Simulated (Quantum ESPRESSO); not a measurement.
The system is AgI (Iodargyrite).

```
CELL_PARAMETERS angstrom
4.59000 0.00000 0.00000
-2.29500 3.97506 0.00000
0.00000 0.00000 7.52000
ATOMIC_POSITIONS crystal
I 0.33333 0.66667 0.50000
I 0.66667 0.33333 0.00000
Ag 0.33333 0.66667 0.13000
Ag 0.66667 0.33333 0.63000
```

Base run:

| Property | Result |
| --- | --- |
| Program | Quantum ESPRESSO 7.5 |
| Functional | PBEsol |
| Potentials or basis | SSSP 1.3 efficiency PBE |
| Cutoff | 816 eV |
| Density cutoff | 5987 eV |
| k mesh | 7 × 7 × 4 |
| Occupations | fermi-dirac, width 0.05 eV |
| Spin | no spin polarisation |
| Hubbard terms | Ag d U = 3 eV |

Its results: band gap on the k mesh 1.51 eV, direct; pressure -0.1 GPa; largest force 0.088 eV/Å.

Q: The run is repeated on the same cell with these changes: hubbard terms from Ag d U = 3 eV to Ag d U = 1 eV. What comes out?

A: Band gap on the k mesh 1.34 eV, direct; pressure -0.4 GPa; largest force 0.086 eV/Å.

Caveats: the potentials were made for another functional, which shifts forces and pressure; spin-orbit coupling is left out, which moves the levels of the heavy elements.

Time and hardware: of two timed runs behind this (PBEsol+U single point; inputs of 4 atoms), the shorter took 3.1 min of wall time and the longer 3.2 min, on 2 MPI ranks of Intel Xeon at 2.5 GHz (Skylake/Cascade Lake). Launch command: `OMP_NUM_THREADS=1 mpirun -n 2 pw.x -nk 2 -in pw.in > pw.out`. The hosts were shared with other jobs.
